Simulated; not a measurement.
Crystal: TlBi2.

```
Bi Tl
1.0
     5.70866    0.00000    0.00000
    -2.85433    4.94385    0.00000
     0.00000    0.00000    3.39376
Bi Tl
2 1
Direct
  0.33333 0.66667 0.50000
  0.66667 0.33333 0.50000
  0.00000 0.00000 0.00000
```

The cell is a database's computed one.

```yaml
Program: an electronic-structure code
Task: relaxation of cell and atoms
Functional: LDA
Potentials_or_basis: built-in PAW
Cutoff: "420 eV (not typed: the program's choice for these potentials)"
k_mesh: 6 × 6 × 8
Occupations: fermi-dirac, width 0.05 eV
Spin: no spin polarisation
```

At the start: volume 31.93 Å³/atom.

Question: Where does the relaxation end?

Answer: It ends after 5 steps and the volume is 29.64 Å³/atom (-7.2 %); space group P6/mmm (No. 191, to 0.05 Å).

The path:
```
step  energy change (eV)  largest force (eV/Å)  volume (Å³)
   1              0.0000                0.0000        95.78
   2             -0.0737                0.0000        87.78
   3             -0.0762                0.0000        89.08
   4             -0.0764                0.0000        88.91
   5             -0.0751                0.0000        88.91
```

Final structure:
```xyz
3
Lattice="5.5683 0.0000 0.0000 -2.7841 4.8223 0.0000 0.0000 0.0000 3.3111" Properties=species:S:1:pos:R:3 pbc="T T T"
Bi    0.0000    3.2148    1.6556
Bi    2.7841    1.6074    1.6556
Tl    0.0000    0.0000    0.0000
```

Caveat: the plane-wave basis is chosen anew once the cell has moved, so the energies of steps on either side of that aren't comparable; the PAW data sets come from PBE, with cores solved anew for the run's functional, which leaves a small shift of forces and pressure.

The LDA cell relaxation behind this (3 atoms in its input) took 4.4 s (wall time) on 2 threads of AMD EPYC 9R45 (Zen 5), with a peak memory of 0.44 GiB. The command was `dft run input.yaml --threads 2 --pin off --max-ram 5632MiB --backend cpu --events-out ev --progress --plain --runs-dir out`. The host was shared, and the program was a development build.
